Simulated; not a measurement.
Relaxed sheet of SnS2:

```xyz
3
Lattice="3.6648 0.0000 0.0000 -1.8324 3.1738 0.0000 0.0000 0.0000 31.9123" Properties=species:S:1:pos:R:3 pbc="T T F"
S     0.0000    2.1159   14.4720
Sn    0.0000    0.0000   15.9561
S     1.8324    1.0579   17.4403
```

These are results of DFT PBE+D3(BJ), scalar-relativistic, plane waves, PAW, not measurements. Plane waves to 420 eV, a k mesh through Γ of 9×9×1 on the computed 3-atom cell and Gaussian smearing (0.02 eV); no spin polarisation. No periodic images along c.

Atoms relax at each strain; stress is positive in compression. Unstrained: gap 1.64 eV, thickness 2.968 Å.

Q: How does it respond to strain along y (x held) of -2, +2, +5 %?

A:
| strain (%) | ΔE (meV/cell) | σxx (N/m) | σyy (N/m) | gap | thickness (Å) |
| --- | --- | --- | --- | --- | --- |
| -2 | 10.9 | 0.37 | 1.55 | 1.48 eV | 2.993 |
| +2 | 10.4 | -0.32 | -1.39 | 1.51 eV | 2.942 |
| +5 | 60.3 | -0.70 | -3.12 | 1.41 eV | 2.905 |

An odd mesh misses points on the zone edge, so a gap read on it can be too wide.

Run times: 5 of the runs behind this (inputs of 3 atoms) took 7 to 94 s of wall time each (median 73 s), on 1 to 2 threads of Arm Neoverse V2 or Intel Xeon 6975P-C (Granite Rapids), where recorded. Some hosts were shared, and the program was a development build.
